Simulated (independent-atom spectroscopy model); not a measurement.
Calculated with the Sherman equation for a thick sample under monochromatic light: primary fluorescence only, ideal detector. Only a fixed set of main lines is modelled (Kα, Kβ; from Sc Lℓ, Lη, Lα, Lβ1-4,6,15, Lγ1-3; from Gd Mα and Mβ, which are rough), and Siegbahn partners within 80 eV are merged at their weighted mean. Lines under 1 keV or 0.3 % are left out. Conditions: 40 keV photons, incidence 60°, take-off 40° from the surface.

**Question.** Every element of the compound shows at least one peak. Which elements are present, and in what ratio?

```tsv
energy (keV)	relative intensity
3.133	0.32
9.243	17.4
10.263	3.2
11.208	50.7
12.494	9.9
12.652	0.56
22.984	52.2
23.174	100.0
26.083	35.4
26.644	6.6
```

**Answer.** CdGa₂Se₄. Assignments: 3.133 Cd Lα1,2, 9.243 Ga Kα1,2, 10.263 Ga Kβ1,3, 11.208 Se Kα1,2, 12.494 Se Kβ1,3, 12.652 Se Kβ2, 22.984 Cd Kα2, 23.174 Cd Kα1, 26.083 Cd Kβ1,3, 26.644 Cd Kβ2. In a thick sample the intensity ratios also depend on absorption in the matrix, so the composition follows only by matching a full calculation.
